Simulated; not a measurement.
CaCd₂P₂ (started from an entry of an open crystallographic database) was relaxed with 4 functionals in a plane-wave code, cell and atoms free, the symmetry of the start kept (meshes: PBE 6×6×4, r2SCAN 6×6×4, PBEsol 6×6×4, LDA 6×6×4). (Simulation; spin polarisation is off.)

The PBE result:
```cif
data_structure
_symmetry_space_group_name_H-M 'P-3m1'
_symmetry_Int_Tables_number 164
_cell_length_a 4.3129
_cell_length_b 4.3129
_cell_length_c 7.0592
_cell_angle_alpha 90.000
_cell_angle_beta 90.000
_cell_angle_gamma 120.000
_cell_volume 113.72
loop_
_atom_site_label
_atom_site_type_symbol
_atom_site_symmetry_multiplicity
_atom_site_Wyckoff_symbol
_atom_site_fract_x
_atom_site_fract_y
_atom_site_fract_z
_atom_site_occupancy
Ca1 Ca 1 a 0.00000 0.00000 0.00000 1
Cd1 Cd 2 d 0.33333 0.66667 0.63889 1
P1 P 2 d 0.33333 0.66667 0.23920 1
```

The symmetry is P-3m1 (No. 164, trigonal); conventional cell a = 4.313 Å, c = 7.059 Å, 22.74 Å³ an atom. Ca is surrounded by 6 P at 3.01 Å; Cd is surrounded by 4 P at 2.63–2.82 Å; P is surrounded by 4 Cd at 2.63–2.82 Å and 3 Ca at 3.01 Å.

Problem. Order the functionals by the relaxed volume, smallest first.
A. PBEsol
B. r2SCAN
C. LDA
D. PBE

Solution. C (20.86 Å³/atom), A (21.64 Å³/atom), B (22.43 Å³/atom), D (22.74 Å³/atom).

Problem. How does the cell change with PBEsol?

Solution. a = 4.248 Å, c = 6.923 Å; the volume differs by -4.8 % from PBE's. Around Ca lie 6 P at 2.96 Å; around Cd lie 4 P at 2.60–2.77 Å; around P lie 4 Cd at 2.60–2.77 Å and 3 Ca at 2.96 Å.

Problem. How does the cell change with r2SCAN?

Solution. a = 4.288 Å, c = 7.041 Å; the volume differs by -1.4 % from PBE's. Ca is surrounded by 6 P at 3.00 Å; Cd is surrounded by 4 P at 2.62–2.80 Å; P is surrounded by 4 Cd at 2.62–2.80 Å and 3 Ca at 3.00 Å.

Problem. Held at the r2SCAN cell, what mean stress do LDA and PBE find, and does its sign point to their own minimum?

Solution. Yes. LDA -4.38 GPa, and its relaxed volume is -7.0 % from r2SCAN's; PBE +1.00 GPa, and its relaxed volume is +1.4 % from r2SCAN's. Compression counts positive, so a positive stress asks for a larger cell.

Wall-clock times with 5 atoms in the input: LDA single point, 5.2 s; PBE band structure, 6.9 s; PBE relaxation, 7.9 s; PBEsol relaxation, 8.7 s; LDA relaxation, 9.3 s; r2SCAN relaxation, 20 s. They ran on 2 threads of AMD EPYC 7R13 (Zen 3). Launch command: `dft run input.yaml --threads 2 --pin off --max-ram 20275MiB --backend cpu --events-out ev --progress --plain --runs-dir out`. This isn't a like-for-like benchmark. The hosts were shared with other jobs. The program was a development build.
